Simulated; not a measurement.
## Ti2Ag under changes of volume

One of the cells (17.095 Å³/atom); the others are scaled copies at fixed shape and fractional positions:

```xyz
3
Lattice="-1.4727 1.4727 5.9120 1.4727 -1.4727 5.9120 1.4727 1.4727 -5.9120" Properties=species:S:1:pos:R:3 pbc="T T T"
Ag    0.0000    0.0000    0.0000
Ti    0.0000    0.0000    7.9399
Ti    0.0000    0.0000    3.8840
```

The cell comes from a database or a generator and needn't be the stable form of this composition.

* Program: an electronic-structure code
* Functional: PBEsol
* Potentials or basis: all-electron LAPW, scalar-relativistic
* Cutoff: 236 eV (chosen from the basis error)
* Basis error allowed: 0.001 eV/atom
* k mesh: 13 × 13 × 13
* Occupations: fermi-dirac, width 0.05 eV
* Spin: no spin polarisation

```csv
volume (Å³/atom),energy over the lowest point (meV/atom),pressure (GPa),largest force (eV/Å)
16.070,?,?,?
16.412,0.49,1.6,0.084
16.753,0.00,-1.1,0.042
17.095,4.85,-3.4,0.000
17.437,14.50,-5.6,0.042
17.779,28.46,-7.5,0.085
18.121,46.24,-9.2,0.126
```

**Question.** What does the run at 16.070 Å³/atom give?

**Answer.** Energy over the lowest point 6.94 meV/atom; pressure 4.5 GPa; largest force 0.126 eV/Å.

Worked out: A Birch-Murnaghan fit of order 3 (a polynomial in V^(-2/3)) to the other rows has its minimum at 16.61 Å³/atom with B0 = V·E''(V) = 128 GPa and B' = 4.4 at fixed shape and positions, which overstates the stiffness. It gives 6.97 meV/atom at 16.070 Å³/atom, against the run's 6.94, and -dE/dV = 4.5 GPa, against 4.5.

Energies are extrapolated to zero smearing.

Run times: 7 timed runs behind this (PBEsol single point; inputs of 3 atoms) needed 37 to 39 s of wall time each (median 38 s), on 2 threads of Arm Neoverse V1. Launch command: `dft run input.yaml --threads 2 --pin off --max-ram 8192MiB --backend cpu --events-out ev --progress --plain --runs-dir out`. The hosts were shared, so the times are rough. The program was a development build.
